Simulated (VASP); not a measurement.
# BP (P6_3mc) in VASP: electric field gradients with PBEsol

Aim: the electric field gradients of BP with PBEsol.

All numbers are computed with VASP 6.6.1; they aren't measurements. Logs are shortened: lines on timing, memory, paths and dates and some standing lists are left out, and cuts for length are marked.

## (1) The structure

The structure is hexagonal, space group P6_3mc (No. 186). The conventional cell has a = 3.179 Å, b = 3.179 Å, c = 5.274 Å, α = 90.00°, β = 90.00°, γ = 120.00°. Around B (site symmetry 3m) lie 4 P at 1.95 to 1.97 Å. Around P (site symmetry 3m) lie 4 B at 1.95 to 1.97 Å.

Measurements of this composition are mostly on another form, of space group No. 216.

## (2) Electric field gradients, PBEsol

File INCAR:

```
SYSTEM = BP
  PREC = Accurate
  ENCUT = 520
  EDIFF = 1E-8
  ISMEAR = 0
  SIGMA = 0.01
  LREAL = .FALSE.
  LASPH = .TRUE.
  NELM = 100
  ALGO = Normal
  ISIF = 2
  LWAVE = .FALSE.
  LCHARG = .FALSE.
  GGA = PS
  LEFG = .TRUE.
  NBANDS = 16
```

File KPOINTS:

```
regular mesh
0
G
  12 12 6
  0 0 0
```

File POSCAR:

```
BP
1.0
    3.1792999980      0.0000000000      0.0000000000
   -1.5896499990      2.7533545645      0.0000000000
    0.0000000000      0.0000000000      5.2744374090
B P
2 2
Direct
    0.6666666667      0.3333333333      0.5004522514
    0.3333333333      0.6666666667      0.0004522514
    0.6666666667      0.3333333333      0.8745477486
    0.3333333333      0.6666666667      0.3745477486
```

Potentials or basis: VASP PAW PBE potentials, release 64 (B, P).

Command:

```console
$ cat potpaw_PBE.64/B/POTCAR potpaw_PBE.64/P/POTCAR > POTCAR
$ mpirun -np 1 vasp_std > vasp.out
```

OUTCAR:

```text
SYSTEM = BP
   PREC = Accurate
   ENCUT = 520
   EDIFF = 1E-8
   ISMEAR = 0
   LREAL = .FALSE.
   LASPH = .TRUE.
   NELM = 100
   ISIF = 2
   GGA = PS

 ion  position               nearest neighbor table
   1  0.667  0.333  0.500-   4 1.95   4 1.95   4 1.95   3 1.97
   2  0.333  0.667  0.000-   3 1.95   3 1.95   3 1.95   4 1.97
   3  0.667  0.333  0.875-   2 1.95   2 1.95   2 1.95   1 1.97
   4  0.333  0.667  0.375-   1 1.95   1 1.95   1 1.95   2 1.97

  LATTYP: Found a hexagonal cell.
 ALAT       =     3.1792999980
 C/A-ratio  =     1.6589933043

  Lattice vectors:

 A1 = (   3.1792999980,   0.0000000000,   0.0000000000)
 A2 = (  -1.5896499990,   2.7533545645,   0.0000000000)
 A3 = (   0.0000000000,   0.0000000000,   5.2744374090)

Analysis of symmetry for initial positions (statically):
=====================================================================
 Subroutine PRICEL returns:
 Original cell was already a primitive cell.

 Routine SETGRP: Setting up the symmetry group for a
 hexagonal supercell.

 Subroutine GETGRP returns: Found 12 space group operations
 (whereof  6 operations were pure point group operations)
 out of a pool of 24 trial point group operations.

The static configuration has the point symmetry C_3v.
 The point group associated with its full space group is C_6v.

Analysis of symmetry for dynamics (positions and initial velocities):
=====================================================================
 Subroutine PRICEL returns:
 Original cell was already a primitive cell.

 Routine SETGRP: Setting up the symmetry group for a
 hexagonal supercell.

 Subroutine GETGRP returns: Found 12 space group operations
 (whereof  6 operations were pure point group operations)
 out of a pool of 24 trial point group operations.

The dynamic configuration has the point symmetry C_3v.
 The point group associated with its full space group is C_6v.

 Subroutine INISYM returns: Found 12 space group operations
 (whereof  6 operations are pure point group operations),
 and found     1 'primitive' translations

----------------------------------------------------------------------------------------
[... 146 lines left out ...]

 E-fermi :   7.9491     XC(G=0): -11.0920

 val. band max:        7.8639872663   @ k =   0.0000   0.0000   0.0000
 cond. band min:       8.6808952040   @ k =   0.3333   0.3333   0.0000
 fundamental gap:      0.8169079377
 Fermi energy:         7.9490843471

 k-point     1 :       0.0000    0.0000    0.0000
  band No.  band energies     occupation
      1      -8.0726      2.00000
      2      -4.7753      2.00000
      3      -1.6553      2.00000
      4       5.7091      2.00000
      5       5.7091      2.00000
      6       7.4054      2.00000
[... 433 lines left out ...]
      3      -0.3939      2.00000
      4       1.1693      2.00000
      5       2.2602      2.00000
      6       3.9418      2.00000
[... 8 lines left out ...]
     15      17.6410      0.00000
     16      18.0999      0.00000

 [... further k-points ...]

------------------------ aborting loop because EDIFF is reached ----------------------------------------

  FORCE on cell =-STRESS in cart. coord.  units (eV):
  Direction    XX          YY          ZZ          XY          YZ          ZX
  --------------------------------------------------------------------------------------
  -------------------------------------------------------------------------------------
  Total        0.0314515      0.0314515      0.0256266      0.0000000      0.0000000      0.0000000
  in kB        1.0913943      1.0913943      0.8892654      0.0000000      0.0000000      0.0000000
  external PRESSURE =       1.0240180 kB  Pullay stress =       0.0000000 kB

 VOLUME and BASIS-vectors are now :
 -----------------------------------------------------------------------------
  energy-cutoff  :      520.00
  volume of cell :       46.17
      direct lattice vectors                 reciprocal lattice vectors
     3.179299998  0.000000000  0.000000000     0.314534646  0.181596663  0.000000000
    -1.589649999  2.753354564  0.000000000     0.000000000  0.363193325  0.000000000
     0.000000000  0.000000000  5.274437409     0.000000000  0.000000000  0.189593680

 POSITION                                       TOTAL-FORCE (eV/Angst)
 -----------------------------------------------------------------------------------
      1.58965      0.91778      2.63960        -0.000000      0.000000      0.000736
     -0.00000      1.83557      0.00239         0.000000     -0.000000      0.000736
      1.58965      0.91778      4.61275         0.000000     -0.000000     -0.000736
     -0.00000      1.83557      1.97553        -0.000000     -0.000000     -0.000736
 -----------------------------------------------------------------------------------
    total drift:                               -0.000000      0.000000     -0.000051

  FREE ENERGIE OF THE ION-ELECTRON SYSTEM (eV)
  ---------------------------------------------------
  free  energy   TOTEN  =       -27.3104013436 eV

  energy  without entropy=      -27.3104013436  energy(sigma->0) =      -27.31040134

 Electric field gradients (V/A^2)
---------------------------------------------------------------------
 ion       V_xx      V_yy      V_zz      V_xy      V_xz      V_yz
---------------------------------------------------------------------
   1      -0.744    -0.744     1.489    -0.000    -0.000     0.000
   2      -0.744    -0.744     1.489    -0.000     0.000    -0.000
   3      -2.756    -2.756     5.512     0.000    -0.000     0.000
   4      -2.756    -2.756     5.512     0.000     0.000    -0.000
---------------------------------------------------------------------

 Electric field gradients after diagonalization (V/A^2)
 (convention: |V_zz| > |V_xx| > |V_yy|)
----------------------------------------------------------------------
 ion       V_xx      V_yy      V_zz     asymmetry (V_yy - V_xx)/ V_zz
----------------------------------------------------------------------
   1      -0.744    -0.744     1.489       0.000
   2      -0.744    -0.744     1.489       0.000
   3      -2.756    -2.756     5.512       0.000
   4      -2.756    -2.756     5.512       0.000
----------------------------------------------------------------------

           NMR quadrupolar parameters

 Cq : quadrupolar parameter    Cq=e*Q*V_zz/h
 eta: asymmetry parameters     (V_yy - V_xx)/ V_zz
 Q  : nuclear electric quadrupole moment in mb (millibarn)
----------------------------------------------------------------------
 ion       Cq(MHz)       eta       Q (mb)
----------------------------------------------------------------------
   1       0.004       0.000       1.000
   2       0.004       0.000       1.000
   3       0.013       0.000       1.000
   4       0.013       0.000       1.000
----------------------------------------------------------------------
```

It took 25 s on 1 thread of Intel Xeon Platinum 8488C (Sapphire Rapids), shared host; peak memory 0.18 GiB.

Results:

```
Free energy            : -27.3104 eV
Pressure               : 0.1 GPa
Band gap on the k mesh : 0.82 eV, indirect (least direct gap 2.68 eV)
```

Electric field gradients, principal values (V/Å²):
| atom | Vxx | Vyy | Vzz |
| --- | --- | --- | --- |
| 1 B | -0.744 | -0.744 | 1.489 |
| 2 B | -0.744 | -0.744 | 1.489 |
| 3 P | -2.756 | -2.756 | 5.512 |
| 4 P | -2.756 | -2.756 | 5.512 |

Caveat: the PAW data sets were made with another functional, which shifts forces and pressure a little. A k mesh can miss the band edges.
